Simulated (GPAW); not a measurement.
A run of GPAW 26.7.0 is set up as follows.

The input run.py:

```python
from ase.dft.bandgap import bandgap
from ase.io import read, write
from ase.units import GPa
from gpaw import GPAW, PW

atoms = read('HfTe2.xyz')

calc = GPAW(mode=PW(600),
            xc='RPBE',
            kpts={'size': (8, 8, 4), 'gamma': True},
            occupations={'name': 'fermi-dirac', 'width': 0.05},
            nbands=24,
            convergence={'density': 1e-05, 'energy': 1e-05},
            maxiter=150,
            txt='gpaw.txt')
atoms.calc = calc
energy = atoms.get_potential_energy()
forces = atoms.get_forces()
stress = atoms.get_stress()
calc.write('gs.gpw')
write('result.traj', atoms)
print(f'Energy: {energy:.6f} eV')
print('Forces (eV/A):')
print(forces.round(4))
print('Stress (GPa):', (stress / GPa).round(3))
print('Fermi level:', round(calc.get_fermi_level(), 4), 'eV')
print(f'Gap: {bandgap(calc)[0]:.4f} eV, direct: {bandgap(calc, direct=True)[0]:.4f} eV')

path = atoms.cell.bandpath('GMKGALHA,LM,KH', npoints=100, eps=1e-4)
bs_calc = calc.fixed_density(kpts=path, symmetry='off', nbands=41,
                             convergence={'bands': 'CBM+6.0', 'eigenstates': 1e-6}, txt='bands.txt')
bs = bs_calc.band_structure()
bs.write('bs.json')
print(f'Gap on the path: {bandgap(bs_calc)[0]:.4f} eV')
```

HfTe2.xyz

```xyz
3
Lattice="3.9924001523 0.0000000000 0.0000000000 -1.9962000762 3.4575199540 0.0000000000 0.0000000000 0.0000000000 7.0323627100" Properties=species:S:1:pos:R:3 pbc="T T T"
Hf     0.0000000000      0.0000000000      0.0000000000
Te     1.9962000763      1.1525066512      5.2932548408
Te    -0.0000000002      2.3050133028      1.7391078692
```

Potentials or basis: the program's PAW data sets (release 1.2.1) made for this functional, pw.

Launch:

```sh
$ OMP_NUM_THREADS=1 python run.py
```

Question: What does it give for the band gap along the path?

Answer: None (metal or under the smearing width).

Question: Predict the pressure.

Answer: 2.3 GPa.

Stress tensor (GPa, compression positive):
```
1.85 0.00 0.00
0.00 1.85 0.00
0.00 0.00 3.18
```

Caveat: spin-orbit coupling is left out, which moves the levels of the heavy elements; this functional lacks dispersion, which binds the layers, so the pressure and a relaxed spacing across them are unreliable.

Run time: the RPBE band structure behind this (3 atoms in its input) took 2.5 min (wall time) on one thread of Arm Neoverse V2. The host was shared, so the time is rough.
